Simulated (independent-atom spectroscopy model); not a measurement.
# K₃NbO₈: X-ray fluorescence

Material: K₃NbO₈, density 3.139 g/cm³ (from a cell in the Crystallography Open Database). Calculated with the Sherman equation for a thick sample under monochromatic light: primary fluorescence only, ideal detector. Only a fixed set of main lines is modelled (Kα, Kβ; from Sc Lℓ, Lη, Lα, Lβ1-4,6,15, Lγ1-3; from Gd Mα and Mβ, which are rough), and Siegbahn partners within 80 eV are merged at their weighted mean. Lines under 1 keV or 0.3 % are left out.

Conditions: 17.479 keV photons, incidence 90°, take-off 30° from the surface.

| energy (keV) | assignment | relative intensity | depth (μm) |
| --- | --- | --- | --- |
| 2.166 | Nb Lα1,2 | 10.8 | 2.7 |
| 2.257 | Nb Lβ1 | 3.9 | 3.0 |
| 2.329 | Nb Lβ3,4 | 2.7 | 3.2 |
| 2.367 | Nb Lβ2,15 | 0.33 | 3.4 |
| 3.313 | K Kα1,2 | 100.0 | 3.0 |
| 3.590 | K Kβ1,3 | 14.2 | 3.7 |

The depth is the 1/e sampling depth of each line in this geometry.

Question: How do the shares of the listed intensity compare with the atomic fractions?

Answer: K: 86.5 % of the intensity, 25.0 % of the atoms; Nb: 13.5 % of the intensity, 8.3 % of the atoms. Excitation, fluorescence yield and absorption in the matrix differ from line to line. No peak is listed for O (not excited, outside the range or under the cut).
